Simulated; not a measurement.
Crystal: BW2.

```
W B
1.0
    -2.78400    2.78400    2.37200
     2.78400   -2.78400    2.37200
     2.78400    2.78400   -2.37200
W B
4 2
Direct
  0.83080 0.66920 0.50000
  0.33080 0.83080 0.16160
  0.16920 0.33080 0.50000
  0.66920 0.16920 0.83840
  0.75000 0.75000 0.00000
  0.25000 0.25000 0.00000
```

Base run:

| Quantity | Value |
| --- | --- |
| Program | unnamed code |
| Functional | r2SCAN |
| Potentials or basis | built-in PAW |
| Cutoff | 500 eV (not typed: the program's choice for these potentials) |
| k mesh | 5 × 5 × 5 |
| Occupations | fermi-dirac, width 0.05 eV |
| Spin | no spin polarisation |

Its results: band gap on the k mesh none (metal or under the smearing width); pressure 0.2 GPa; largest force 0.138 eV/Å.

Q: After a change of settings the same cell gave: band gap on the k mesh none (metal or under the smearing width); pressure -9.2 GPa; largest force 0.118 eV/Å. Which change was it?
A. functional from r2SCAN to LDA; cutoff from 500 eV (not typed: the program's choice for these potentials) to 420 eV (not typed: the program's choice for these potentials)
B. functional from r2SCAN to revPBE; cutoff from 500 eV (not typed: the program's choice for these potentials) to 420 eV (not typed: the program's choice for these potentials)
C. functional from r2SCAN to BLYP; cutoff from 500 eV (not typed: the program's choice for these potentials) to 420 eV (not typed: the program's choice for these potentials)
D. functional from r2SCAN to PBEsol; cutoff from 500 eV (not typed: the program's choice for these potentials) to 420 eV (not typed: the program's choice for these potentials)

A: A.

Caveats: spin-orbit coupling is left out, which moves the levels of the heavy elements; the PAW data sets come from PBE, with cores solved anew for the run's functional, which leaves a small shift of forces and pressure.

Time and hardware: 7 timed runs behind this (inputs of 6 atoms) took 11 to 25 s of wall time each (median 12 s), on 2 threads of Arm Neoverse N1. Among them: PBE band structure, 11 s; PBEsol band structure, 12 s; BLYP band structure, 12 s; LDA band structure, 19 s; revPBE band structure, 19 s; r2SCAN band structure, 25 s. Launch command: `dft run input.yaml --threads 2 --pin off --max-ram 5632MiB --backend cpu --events-out ev --progress --plain --runs-dir out`. The times give a sense of scale, and aren't a controlled comparison. The hosts were shared, and the program was a development build.
